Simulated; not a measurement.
CH4 on a (110) slab of InSb (F-43m (No. 216)), 3 planes, outer planes InSb (top) and InSb (bottom), 1 a cell of 60.6 Å², relaxed and still whole (its atoms last):

```
CELL_PARAMETERS angstrom
9.25864 0.00000 0.00000
0.00000 6.54685 0.00000
0.00000 0.00000 24.40442
ATOMIC_POSITIONS crystal
In 0.25000 0.50000 0.32781
In 0.75000 0.50000 0.32781
Sb 0.50000 0.25000 0.32781
Sb 0.00000 0.25000 0.32781
In 0.49949 0.07114 0.43511
In 0.00014 0.07056 0.43508
Sb 0.74970 0.81835 0.41239
Sb 0.24999 0.81765 0.41228
In 0.75044 0.49837 0.49255
In 0.25009 0.49594 0.49185
Sb 0.00020 0.29655 0.53458
Sb 0.50020 0.29728 0.53470
C 0.78037 0.76749 0.62258
H 0.68244 0.68626 0.60970
H 0.81425 0.87549 0.59072
H 0.75705 0.85197 0.66031
H 0.86698 0.65694 0.63011
```

The calculation used an electronic-structure code, DFT PBE+D3(BJ), scalar-relativistic, plane waves, PAW. Settings: cutoff 420 eV, Γ-centred mesh 2×3×1 on the computed 17-atom cell, Gaussian smearing of 0.10 eV; no spin polarisation. The cell repeats along c with a dipole correction in the vacuum.

It binds with 0.18 eV a molecule against the clean slab and the free molecule (no zero-point or thermal terms); its shortest contact is H–In 3.17 Å. Take first-order desorption with no barrier to adsorption, no reaction on the face and an assumed prefactor of 10^13 s⁻¹.

(1) How long does a molecule stay at 573 K?

(2) Where does its peak lie in a desorption experiment heated at 1 K/s?

(3) Is this physisorption or chemisorption?

The clean reference is an ideal cut relaxed in this small cell. Real faces with dangling bonds reconstruct or are passivated, and a lower clean face would weaken the binding, shorten τ and lower T_p.

Results:

(1) τ = ν⁻¹·exp(E/k_BT) with k_BT = 0.0494 eV: E/k_BT = 3.6, so τ ≈ 4×10^-12 s. At about one hit a site a second (10⁻⁶ mbar) the coverage is near τ × 1 s⁻¹, so a layer needs more than atmospheric pressure.

(2) The peak obeys E/(k_B·T_p²) = (ν/β)·exp(−E/k_BT_p). Solving gives T_p ≈ 68 K (E/k_BT_p = 30.7). An error of 0.1 eV in E moves it by about 38 K, and larger molecules have larger prefactors, which lowers it.

(3) The tightest contact, C–In 3.64 Å, is 1.67 times the sum of covalent radii, and deformation and lateral interaction add up to 0.00 eV; under 0.01 e cross the plane between them. This is physisorption.

Wall times, where recorded: PBE+D3(BJ) cell relaxation (2 atoms), 9.5 s on 4 threads; PBE+D3(BJ) single point (3 runs, 5 to 17 atoms), 2.8 to 22 s each on 4 threads; PBE+D3(BJ) relaxation (5 runs, 5 to 17 atoms), 30 s to 12 min each on 1 to 4 threads. They ran on Arm Neoverse V1 or Arm Neoverse V2 (where recorded). Launch command of the longest: `dft run input.yaml --threads 4 --pin off --max-ram 10240MiB --backend cpu --events-out ev --progress --plain --runs-dir out`. The times give a sense of scale, and aren't a controlled comparison. Some hosts were shared, and the program was a development build.
